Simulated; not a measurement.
## ZnO: a vibration from a frozen displacement

Theory: DFT r2SCAN, scalar-relativistic, plane waves, PAW. Cutoff 500 eV, Γ-centred 12×12×6 k-points, Gaussian smearing of 0.05 eV. No spin polarisation. Energies are free energies at this smearing, counted from the undisturbed cell; pressure is positive in compression.

Zero of the scan (relaxed at this level):

```
Zn O
1.0
     3.23520    0.00000    0.00000
    -1.61760    2.80177    0.00000
     0.00000    0.00000    5.21142
Zn O
2 2
Cartesian
  0.0000 1.8678 0.0064
  1.6176 0.9339 2.6121
  0.0000 1.8678 1.9848
  1.6176 0.9339 4.5905
```

Atom 3 (O) is moved by x along the Cartesian unit vector (0.000, 1.000, 0.000); the cell and all other atoms stay fixed. The cell's volume is 47.24 Å³; the moved atoms weigh 15.999 u together and the others 146.759 u.

| x (Å) | ΔE (meV/cell) | total force on the moved atoms along the move (eV/Å) | pressure (GPa) |
| --- | --- | --- | --- |
| -0.2000 | 127.22 | 1.1000 | 1.3690 |
| -0.1000 | 36.51 | 0.6789 | 0.3918 |
| 0.0000 | 0.00 | 0.0000 | -0.0008 |
| 0.0500 | 11.34 | -0.4704 | 0.1181 |
| 0.1500 | 118.85 | -1.7708 | 1.2112 |

Question: What frequency belongs to this motion?

Answer: The force constant is k = −dF/dx = 8.535 eV/Å², from the parabola through x = -0.1000, 0 and 0.0500. In every cell the moved atoms swing against the rest, so the mass is μ = m₁m₂/(m₁ + m₂) = 14.426 u, and ν̃ = 521.5 cm⁻¹ × √(|k|/μ) = 401 cm⁻¹. Steps this long are already anharmonic: the energies of the same points give k = 7.891 eV/Å², so the harmonic k is uncertain by that gap or more. The pattern needn't be a normal mode: ν̃² is then a weighted mean of the squared nonzero frequencies at the zone centre of this cell, taken without macroscopic field, so it lies between the lowest and the highest of them.

Question: How far does the harmonic law reach?

Answer: At x = -0.200 Å, kx²/2 = 170.70 meV against the computed 127.22 meV (-25.5 %): the well softens in this direction at large amplitude.

The well is lopsided rather than simply soft: it lies below the harmonic curve at -0.2000 Å but rises above it at 0.1500 Å, where the energy already reaches 118.85 meV. The wurtzite geometry explains this. Moving oxygen in the positive direction pushes it almost head-on towards one of its three basal zinc neighbours, and the short-range repulsion climbs steeply. In the opposite direction it heads between the other two, so each of those bonds is compressed more obliquely while the first is stretched. The result is a strong cubic term, which the mirror plane would forbid for a basal displacement perpendicular to this one.

The frequency of 401 cm⁻¹ falls in the region of the oxygen-dominated optical modes of ZnO, as expected when the light sublattice carries most of the motion. Pressure rises on both sides of the minimum, so the displaced crystal pushes outwards. This suggests that the bonds resisting this motion stiffen on compression, though it doesn't settle the sign for each contributing mode.

Cost: 5 of the runs behind this (r2SCAN single point; inputs of 4 atoms) took 20 s to 2.2 min of wall time each (median 2.1 min), on 1 to 2 threads of Arm Neoverse N1 or Intel Xeon at 2.5 GHz (Skylake/Cascade Lake). Launch command of the longest: `dft run input.yaml --threads 1 --pin off --max-ram 2560MiB --backend cpu --events-out ev --progress --plain --runs-dir out`. The hosts were shared with other jobs. The program was a development build.
